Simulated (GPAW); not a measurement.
The system is SnSb (Stistaite).

```xyz
2
Lattice="2.1534 1.2433 3.5737 -2.1534 1.2433 3.5737 0.0000 -2.4865 3.5737" Properties=species:S:1:pos:R:3 pbc="T T T"
Sb    0.0000    0.0000    5.3606
Sn    0.0000    0.0000    0.0000
```

```yaml
Program: GPAW 26.7.0
Task: relaxation of cell and atoms
Functional: PBEsol
Potentials_or_basis: PAW data sets generated in the run's folder for this functional
Cutoff: 600 eV
Basis: pw
k_mesh: 5 × 5 × 5
Occupations: fermi-dirac, width 0.05 eV
Spin: no spin polarisation
```

At the start: pressure -1.5 GPa; volume 28.70 Å³/atom.

Problem. Where does the relaxation end?

Solution. Over 7 steps the energy falls by 4.5 meV/atom and the volume is 27.95 Å³/atom (-2.6 %); space group Fm-3m (No. 225, to 0.05 Å).

The path:
```
step  energy change (eV)  largest force (eV/Å)  pressure (GPa)  volume (Å³)
   1              0.0000                0.0000           -1.52        57.41
   2             -0.0031                0.0000           -1.21        57.07
   3             -0.0084                0.0000            0.13        55.76
   4             -0.0084                0.0000            0.07        55.81
   5             -0.0088                0.0000           -0.09        55.97
   6             -0.0089                0.0000           -0.07        55.95
   7             -0.0089                0.0000           -0.02        55.90
```

Final structure:
```cif
data_structure
_symmetry_space_group_name_H-M 'P 1'
_symmetry_Int_Tables_number 1
_cell_length_a 4.2917
_cell_length_b 4.2917
_cell_length_c 4.2917
_cell_angle_alpha 60.002
_cell_angle_beta 60.002
_cell_angle_gamma 60.002
_cell_volume 55.90
loop_
_atom_site_label
_atom_site_type_symbol
_atom_site_fract_x
_atom_site_fract_y
_atom_site_fract_z
_atom_site_occupancy
Sb1 Sb 0.50000 0.50000 0.50000 1
Sn1 Sn 0.00000 0.00000 0.00000 1
```

Caveat: the real-space grid changes only in steps as the cell moves.

Timing: the PBEsol cell relaxation behind this (2 atoms in its input) needed 1.8 min on one thread of Arm Neoverse V1. The host was shared with other jobs, which can slow a run.
